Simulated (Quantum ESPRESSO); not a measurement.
Crystal: Rh.

```xyz
1
Lattice="0.0000 1.8979 1.8979 1.8979 0.0000 1.8979 1.8979 1.8979 0.0000" Properties=species:S:1:pos:R:3 pbc="T T T"
Rh    0.0000    0.0000    0.0000
```

Base run:

```yaml
Program: Quantum ESPRESSO 7.5
Functional: EV93PW91
Potentials_or_basis: SG15 PBE 1.2
Cutoff: 952 eV
Density_cutoff: 3810 eV
k_mesh: 12 × 12 × 12
Occupations: fermi-dirac, width 0.05 eV
Spin: no spin polarisation
```

Its results: band gap on the k mesh none (metal or under the smearing width); pressure 36.2 GPa.

After a change of settings the same cell gave: band gap on the k mesh none (metal or under the smearing width); pressure -11.3 GPa. Which change was it?
A. functional from EV93PW91 to r2SCAN; k mesh from 12 × 12 × 12 to 9 × 9 × 9
B. functional from EV93PW91 to LDA
C. functional from EV93PW91 to M06L; k mesh from 12 × 12 × 12 to 9 × 9 × 9
D. functional from EV93PW91 to rSCAN; k mesh from 12 × 12 × 12 to 9 × 9 × 9

B.

Caveats: the potentials were made for another functional, which shifts forces and pressure; the potentials were made for a functional far from this one (some runs); the pressure on the cell as given is tens of GPa (some runs).

The runs don't all hold the same shells in valence.

Runs at the PBE level aren't shown here.

Cost: 10 timed runs behind this needed 6.6 s to 5.5 min of wall time each (median 24 s), on 1 to 2 threads or MPI ranks of Arm Neoverse V1 or Arm Neoverse V2. Of these: EV93PW91 band structure, 23 s on one thread; M06L band structure, 5.5 min on one thread. The times give a sense of scale, and aren't a controlled comparison. The hosts were shared, so the times are rough.
